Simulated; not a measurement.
# Debugging a calculation of Ti3AlC

Someone meant to compute Ti3AlC with PBE, plane waves and PAW and wrote this input.

```yaml
crystal:
  lattice:
    - [4.16993733, 0.0, 0.0]
    - [0.0, 4.16993733, 0.0]
    - [0.0, 0.0, 4.16993733]
  atoms:
    - { symbol: Ti, position: [0.5, 0.5, 0.0] }
    - { symbol: Ti, position: [0.5, 0.0, 0.5] }
    - { symbol: Ti, position: [0.0, 0.5, 0.5] }
    - { symbol: Al, position: [0.0, 0.0, 0.0] }
    - { symbol: C, position: [0.5, 0.5, 0.5] }
basis:
  ecutwfc: 420
kpoints:
  mp_grid: { grid: [8, 8, 8] }
hamiltonian:
  xc: pbe
scf:
  occupations: { method: gaussian, width: 0.1 }
  max_iter: 12
  convergence: { dr2_threshold: "1e-19 eV" }
output:
  forces: true
  stress: true
  eigenvalues: true
```

Command:

```bash
dft run input.yaml --threads 1 --pin off --max-ram 2560MiB --backend cpu --events-out ev --progress --plain --runs-dir out
```

The program printed (HF is the Harris–Foulkes energy, dr2 the density residual in eV):

```text
Pseudopotential: Ti, paw, valence charge 12, recommended cutoff 420 eV (normal)
Pseudopotential: Al, paw, valence charge 3, recommended cutoff 420 eV (normal)
Pseudopotential: C, paw, valence charge 4, recommended cutoff 420 eV (normal)
Crystal: 5 atoms, lattice volume = 72.508 Å³
Basis set: ecut = 420 eV, 1365 PW (Γ), exchange–correlation on 60×60×60 points (8 copies of the dense FFT grid, shifted against one another)
Bands: 27, of which v1, the nominal top of the filled ones, is band 22 counted from 1 (21 counted from 0)
Symmetry: 48 space group operations
Space group: Pm-3m (ITA 221), of the structure as read, at distance tolerance 4.2e-5 Å
k-points: 35 of 512
Initial density: superposition of atomic densities, corrected by the library's trained network
SCF iter   1: HF=-8290.483213 eV  Δρ=6.58e-3  dr2=4.86e-2
SCF iter   2: HF=-8290.473456 eV  Δρ=2.27e-3  dr2=6.53e-3
SCF iter   3: HF=-8290.472118 eV  Δρ=7.33e-4  dr2=6.72e-4
SCF iter   4: HF=-8290.471970 eV  Δρ=2.34e-4  dr2=6.22e-5
   ...
SCF iter  10: HF=-8290.471768 eV  Δρ=1.45e-8  dr2=1.29e-13
SCF iter  11: HF=-8290.471768 eV  Δρ=4.06e-9  dr2=1.28e-14
SCF iter  12: HF=-8290.471768 eV  Δρ=1.34e-9  dr2=1.03e-15
Error: did not converge after 12 iterations: dr2 = 1.03e-15 (threshold 1.00e-19), under the density mixer `msr1`, which `scf.mixing.algorithm: auto` chose by the deck's other keys (type `scf.mixing.algorithm: msr1` to keep it); raise `scf.max_iter`, which need not help a stalled SCF …
```

Problem. What is wrong, and how is it cured?

Solution. The fault is an SCF threshold too tight for the iterations allowed. The residual can't fall so far within the iterations allowed. The cure is the default threshold.

Fix:

```diff
 scf:
-  max_iter: 12
-  convergence: { dr2_threshold: "1e-19 eV" }
```

With the mended input the run converges and gives no gap, a pressure of 1.00 GPa.

The mended run took 9.3 s on 1 thread of Intel(R) Xeon(R) Processor @ 2.50GHz (Skylake/Cascade Lake), with other jobs on the host, peak memory 0.39 GiB.